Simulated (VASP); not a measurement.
# InAs (P6_3mc) in VASP: further runs

One crystal, InAs, is run at these levels: PBEsol; tasks: single point.

Everything below comes from runs of VASP 6.6.1. Logs are shortened: lines on timing, memory, paths and dates and some standing lists are left out, and cuts for length are marked.

## Step 1: The cell of the first run

Symmetry: P6_3mc, No. 186, hexagonal system. The conventional cell has a = 4.311 Å, b = 4.311 Å, c = 7.089 Å, α = 90.00°, β = 90.00°, γ = 120.00°. In (site symmetry 3m) has 4 As at 2.64 to 2.65 Å as nearest neighbours. Around As (site symmetry 3m) lie 4 In at 2.64 to 2.65 Å.

Measurements of this composition are mostly on another form, of space group No. 216.

## Step 2: Single point, PBEsol (cutoff)

The input, INCAR:

```
ALGO = Fast
EDIFF = 1E-6
ENCUT = 520
GGA = PS
ISIF = 2
ISMEAR = 0
LASPH = T
LCHARG = F
LREAL = F
LWAVE = F
NBANDS = 26
NELM = 100
PREC = Accurate
SIGMA = 0.1
```

The input, KPOINTS:

```
k-points
0
Gamma
  9 9 6
```

The input, POSCAR:

```
InAs
1.0
    4.3113997005      0.0000000000      0.0000000000
   -2.1556998503      3.7337816665      0.0000000000
    0.0000000000      0.0000000000      7.0887855800
In As
2 2
Direct
    0.6666666700      0.3333333300      0.5005881400
    0.3333333300      0.6666666700      0.0005881400
    0.6666666700      0.3333333300      0.8749118600
    0.3333333300      0.6666666700      0.3749118600
```

Potentials or basis: VASP PAW PBE potentials, release 64 (In_d, As).

Started as:

```sh
$ cat potpaw_PBE.64/In_d/POTCAR potpaw_PBE.64/As/POTCAR > POTCAR
$ mpirun -np 1 vasp_std > vasp.out
```

OUTCAR:

```text
EDIFF = 1E-6
   ENCUT = 520
   GGA = PS
   ISIF = 2
   ISMEAR = 0
   LASPH = T
   LREAL = F
   NELM = 100
   PREC = Accurate

 ion  position               nearest neighbor table
   1  0.667  0.333  0.501-   4 2.64   4 2.64   4 2.64   3 2.65
   2  0.333  0.667  0.001-   3 2.64   3 2.64   3 2.64   4 2.65
   3  0.667  0.333  0.875-   2 2.64   2 2.64   2 2.64   1 2.65
   4  0.333  0.667  0.375-   1 2.64   1 2.64   1 2.64   2 2.65

  LATTYP: Found a hexagonal cell.
 ALAT       =     4.3113997005
 C/A-ratio  =     1.6441958697

  Lattice vectors:

 A1 = (   4.3113997005,   0.0000000000,   0.0000000000)
 A2 = (  -2.1556998503,   3.7337816665,   0.0000000000)
 A3 = (   0.0000000000,   0.0000000000,   7.0887855800)

Analysis of symmetry for initial positions (statically):
=====================================================================
 Subroutine PRICEL returns:
 Original cell was already a primitive cell.

 Routine SETGRP: Setting up the symmetry group for a
 hexagonal supercell.

 Subroutine GETGRP returns: Found 12 space group operations
 (whereof  6 operations were pure point group operations)
 out of a pool of 24 trial point group operations.

The static configuration has the point symmetry C_3v.
 The point group associated with its full space group is C_6v.

Analysis of symmetry for dynamics (positions and initial velocities):
=====================================================================
 Subroutine PRICEL returns:
 Original cell was already a primitive cell.

 Routine SETGRP: Setting up the symmetry group for a
 hexagonal supercell.

 Subroutine GETGRP returns: Found 12 space group operations
 (whereof  6 operations were pure point group operations)
 out of a pool of 24 trial point group operations.

The dynamic configuration has the point symmetry C_3v.
 The point group associated with its full space group is C_6v.

 Subroutine INISYM returns: Found 12 space group operations
 (whereof  6 operations are pure point group operations),
 and found     1 'primitive' translations

----------------------------------------------------------------------------------------

                                     Primitive cell

  volume of cell :     114.1140

  direct lattice vectors                    reciprocal lattice vectors
     4.311399700  0.000000000  0.000000000     0.231943236  0.133912490  0.000000000
    -2.155699850  3.733781667  0.000000000     0.000000000  0.267824980  0.000000000
     0.000000000  0.000000000  7.088785580     0.000000000  0.000000000  0.141067887

  length of vectors
     4.311399700  4.311399701  7.088785580     0.267824980  0.267824980  0.141067887

  position of ions in fractional coordinates (direct lattice)
     0.666666670  0.333333330  0.500588140
     0.333333330  0.666666670  0.000588140
     0.666666670  0.333333330  0.874911860
     0.333333330  0.666666670  0.374911860

  ion indices of the primitive-cell ions
   primitive index   ion index
                 1           1
                 2           2
                 3           3
                 4           4

----------------------------------------------------------------------------------------

 KPOINTS: k-points

Automatic generation of k-mesh.
 Grid dimensions read from file:
 generate k-points for:    9    9    6

 Generating k-lattice:

  Cartesian coordinates                     Fractional coordinates (reciprocal lattice)
     0.025771471  0.014879166  0.000000000     0.111111111  0.000000000  0.000000000
     0.000000000  0.029758331  0.000000000     0.000000000  0.111111111  0.000000000
     0.000000000  0.000000000  0.023511314     0.000000000  0.000000000  0.166666667

  Length of vectors
     0.029758331  0.029758331  0.023511314

  Shift w.r.t. Gamma in fractional coordinates (k-lattice)
     0.000000000  0.000000000  0.000000000

 Subroutine IBZKPT returns following result:
 ===========================================

 Found     48 irreducible k-points:

 Following reciprocal coordinates:
            Coordinates               Weight
  0.000000  0.000000  0.000000      1.000000
  0.111111 -0.000000  0.000000      6.000000
  0.222222 -0.000000  0.000000      6.000000
  0.333333 -0.000000  0.000000      6.000000
  0.444444 -0.000000  0.000000      6.000000
  0.111111  0.111111  0.000000      6.000000
[... 16 lines left out ...]
  0.333333  0.222222  0.166667     24.000000
  0.333333  0.333333  0.166667      4.000000
 [... further k-points ...]
   k-points           NKPTS =     48   k-points in BZ     NKDIM =     48   number of bands    NBANDS=     26
   number of dos      NEDOS =    301   number of ions     NIONS =      4
   total plane-waves  NPLWV =  55296
   dimension x,y,z NGX =    32 NGY =   32 NGZ =   54
   dimension x,y,z NGXF=    64 NGYF=   64 NGZF=  108
   ions per type =               2   2
   NGX,Y,Z   is equivalent  to a cutoff of  12.34, 12.34, 12.66 a.u.
   NGXF,Y,Z  is equivalent  to a cutoff of  24.68, 24.68, 25.33 a.u.
 SYSTEM =  unknown system
   PREC   = accura    normal or accurate (medium, high low for compatibility)
   ISTART =      0    job   : 0-new  1-cont  2-samecut
   ICHARG =      2    charge: 1-file 2-atom 10-const
   ISPIN  =      1    spin polarized calculation?
   LNONCOLLINEAR =      F non collinear calculations
   LSORBIT =      F    spin-orbit coupling
   LASPH  =      T    aspherical Exc in radial PAW
   ENCUT  =  520.0 eV  38.22 Ry    6.18 a.u.   8.02  8.02 13.18*2*pi/ulx,y,z
   NELM   =    100;   NELMIN=  2; NELMDL= -5     # of ELM steps
   EDIFF  = 0.1E-05   stopping-criterion for ELM
   LREAL  =      F    real-space projection
   EDIFFG = 0.1E-04   stopping-criterion for IOM
   NSW    =      0    number of steps for IOM
   IBRION =     -1    ionic relax: 0-MD 1-quasi-New 2-CG
   NFREE  =      0    steps in history (QN), initial steepest desc. (CG)
   ISIF   =      2    stress and relaxation
   ISYM   =      2    0-nonsym 1-usesym 2-fastsym
   POTIM  = 0.5000    time-step for ionic-motion
   TEBEG  =    0.0;   TEEND  =   0.0 temperature during run
   PSTRESS=    0.0 pullay stress
   NELECT =      36.0000    total number of electrons
   NUPDOWN=      -1.0000    fix difference up-down
   EMIN   =  10.00;   EMAX   =-10.00  energy-range for DOS
   EFERMI =   0.00;   METHOD = LEGACY
   ISMEAR =     0;   SIGMA  =   0.10  broadening in eV -4-tet -1-fermi 0-gaus
   EFERMI_NEDOS =   21; number of points for ismear=-14 and -15
   IALGO  =     68    algorithm
   IMIX   =      4    mixing-type and parameters
     AMIX     =   0.40;   BMIX     =  1.00
     AMIX_MAG =   1.60;   BMIX_MAG =  1.00
  volume/ion in A,a.u.               =      28.53       192.52
  Fermi-wavevector in a.u.,A,eV,Ry     =   1.114455  2.106015 16.898580  1.242011
  Thomas-Fermi vector in A             =   2.251050
   LORBIT       =      0    0 simple, 1 ext, 2 COOP (PROOUT), +10 PAW based schemes
   GGA     = PS    functional components
   LHFCALC =     F    Hartree Fock is set to
   AEXX    =    0.0000 exact exchange contribution
   IVDW    =     0    specifies the selected vdW correction
   LEPSILON=     F    determine dielectric tensor
   LRPA    =     F    only Hartree local field effects (RPA)
 non-spin polarized calculation
 RMM-DIIS sequential band-by-band and
 Gauss-broadening in eV      SIGMA  =   0.10
  energy-cutoff  :      520.00
  volume of cell :      114.11
 maximum number of plane-waves:      3114
   NGX = 17   NGY = 17   NGZ = 27

 number of electron      36.0000008 magnetization

 Free energy of the ion-electron system (eV)
  ---------------------------------------------------
  ext. energy  EPLUGINS =         0.00000000
  ---------------------------------------------------
  free energy    TOTEN  =       -16.94645348 eV

  energy without entropy =      -16.94603873  energy(sigma->0) =      -16.94624610

 E-fermi :   4.1402     XC(G=0):  -9.1395

 val. band max:        4.1115095179   @ k =   0.0000   0.0000   0.0000
 cond. band min:       4.6991153449   @ k =   0.0000   0.0000   0.0000
 fundamental gap:      0.5876058269
 Fermi energy:         4.1401840138

 k-point     1 :       0.0000    0.0000    0.0000
  band No.  band energies     occupation
      1     -10.3242      2.00000
      2     -10.2116      2.00000
      3     -10.2075      2.00000
      4     -10.2075      2.00000
      5     -10.1895      2.00000
      6     -10.1895      2.00000
[... 18 lines left out ...]
     25       9.3368      0.00000
     26      11.5070      0.00000

 k-point     2 :       0.1111   -0.0000    0.0000
  band No.  band energies     occupation
      1     -10.3309      2.00000
      2     -10.2230      2.00000
      3     -10.2071      2.00000
      4     -10.2032      2.00000
      5     -10.1841      2.00000
      6     -10.1840      2.00000
[... 18 lines left out ...]
     25       9.7207      0.00000
     26      10.8109      0.00000

 k-point     3 :       0.2222   -0.0000    0.0000
  band No.  band energies     occupation
      1     -10.3471      2.00000
      2     -10.2596      2.00000
      3     -10.1976      2.00000
      4     -10.1934      2.00000
      5     -10.1706      2.00000
      6     -10.1700      2.00000
[... 18 lines left out ...]
     25      10.0266      0.00000
     26      10.7099      0.00000

 k-point     4 :       0.3333   -0.0000    0.0000
  band No.  band energies     occupation
      1     -10.3641      2.00000
      2     -10.2995      2.00000
      3     -10.1881      2.00000
      4     -10.1850      2.00000
      5     -10.1563      2.00000
      6     -10.1541      2.00000
[... 18 lines left out ...]
     25      10.6621      0.00000
     26      11.0867      0.00000
[... 496 lines left out ...]
      1     -10.3599      2.00000
      2     -10.3177      2.00000
      3     -10.1852      2.00000
      4     -10.1775      2.00000
      5     -10.1564      2.00000
      6     -10.1557      2.00000
[... 18 lines left out ...]
     25      10.4050      0.00000
     26      11.0318      0.00000

 k-point    23 :       0.3333    0.2222    0.1667
  band No.  band energies     occupation
      1     -10.3612      2.00000
      2     -10.3374      2.00000
      3     -10.1847      2.00000
      4     -10.1686      2.00000
      5     -10.1540      2.00000
      6     -10.1513      2.00000
[... 18 lines left out ...]
     25      10.9681      0.00000
     26      11.3099      0.00000

 k-point    24 :       0.3333    0.3333    0.1667
  band No.  band energies     occupation
      1     -10.3511      2.00000
      2     -10.3511      2.00000
      3     -10.1859      2.00000
      4     -10.1578      2.00000
      5     -10.1578      2.00000
      6     -10.1536      2.00000
[... 18 lines left out ...]
     25      10.8964      0.00000
     26      10.8966      0.00000

 [... further k-points ...]

------------------------ aborting loop because EDIFF is reached ----------------------------------------

  FORCE on cell =-STRESS in cart. coord.  units (eV):
  Direction    XX          YY          ZZ          XY          YZ          ZX
  --------------------------------------------------------------------------------------
  -------------------------------------------------------------------------------------
  Total       -0.4578861     -0.4578861     -0.4904684      0.0000000      0.0000000     -0.0000000
  in kB       -6.4287860     -6.4287860     -6.8862470      0.0000000      0.0000000     -0.0000000
  external PRESSURE =      -6.5812730 kB  Pullay stress =       0.0000000 kB

 VOLUME and BASIS-vectors are now :
 -----------------------------------------------------------------------------
  energy-cutoff  :      520.00
  volume of cell :      114.11
      direct lattice vectors                 reciprocal lattice vectors
     4.311399700  0.000000000  0.000000000     0.231943236  0.133912490  0.000000000
    -2.155699850  3.733781667  0.000000000     0.000000000  0.267824980  0.000000000
     0.000000000  0.000000000  7.088785580     0.000000000  0.000000000  0.141067887

 POSITION                                       TOTAL-FORCE (eV/Angst)
 -----------------------------------------------------------------------------------
      2.15570      1.24459      3.54856        -0.000000     -0.000000     -0.002471
     -0.00000      2.48919      0.00417        -0.000000      0.000000     -0.002471
      2.15570      1.24459      6.20206        -0.000000      0.000000      0.002471
     -0.00000      2.48919      2.65767         0.000000      0.000000      0.002471
 -----------------------------------------------------------------------------------
    total drift:                               -0.000011      0.000006      0.000644

  FREE ENERGIE OF THE ION-ELECTRON SYSTEM (eV)
  ---------------------------------------------------
  free  energy   TOTEN  =       -16.9464534772 eV

  energy  without entropy=      -16.9460387324  energy(sigma->0) =      -16.94624610
```

Run time: 2.9 min. Hardware: 1 thread of AMD EPYC 7R13 (Zen 3), shared host; peak memory 0.27 GiB.

Results:

| Property | Result |
| --- | --- |
| Free energy | -16.9465 eV |
| Pressure | -0.7 GPa |
| Band gap on the k mesh | none (metal or under the smearing width) |

Forces on the atoms (eV/Å):
```
In   0.000  0.000 -0.002
In   0.000  0.000 -0.002
As   0.000  0.000  0.002
As   0.000  0.000  0.002
```

Levels at points of the mesh, in eV from the Fermi level:
```csv
k point,band 15,band 16,band 17,band 18,band 19,band 20,band 21,band 22
"(0.00, 0.00, 0.00)",-1.05,-0.46,-0.13,-0.03,-0.03,0.56,3.66,3.66
"(0.00, 0.00, 0.50)",-0.59,-0.59,-0.59,-0.59,1.10,1.10,4.30,4.30
```

Caveat: the PAW data sets were made with another functional, which shifts forces and pressure a little.

## Step 3: Single point, PBEsol (cutoff)

The input, INCAR:

```
SYSTEM = InAs
ALGO = Fast ; EDIFF = 1E-6
ENCUT = 520 ; GGA = PS
ISIF = 2 ; ISMEAR = 0
LASPH = .TRUE. ; LCHARG = .FALSE.
LREAL = .FALSE. ; LWAVE = .FALSE.
NBANDS = 26 ; NELM = 100
PREC = Accurate ; SIGMA = 0.1
```

The input, KPOINTS:

```
k-points
0
G
  9 9 6
  0 0 0
```

POSCAR is that of step 2.

Potentials or basis: VASP PAW PBE potentials, release 64 (In_d, As).

Started as:

```sh
$ cat potpaw_PBE.64/In_d/POTCAR potpaw_PBE.64/As/POTCAR > POTCAR
$ mpirun -np 1 vasp_std > vasp.out
```

It took 2.6 min on 1 thread of AMD EPYC 7R13 (Zen 3), shared host; peak memory 0.27 GiB.

The run converged. Its results:

| Quantity | Value |
| --- | --- |
| Free energy | -16.9465 eV |
| Pressure | -0.7 GPa |
| Band gap on the k mesh | none (metal or under the smearing width) |

Forces in eV/Å, atoms in the order of the input:
```
In   0.000  0.000 -0.002
In   0.000  0.000 -0.002
As   0.000  0.000  0.002
As   0.000  0.000  0.002
```

Levels at points of the mesh, in eV from the Fermi level:
```csv
k point,band 16,band 17,band 18,band 19,band 20,band 21
"(0.00, 0.00, 0.00)",-0.46,-0.13,-0.03,-0.03,0.56,3.66
"(0.00, 0.00, 0.50)",-0.59,-0.59,-0.59,1.10,1.10,4.30
```

Caveat: the PAW data sets were made with another functional, which shifts forces and pressure a little.
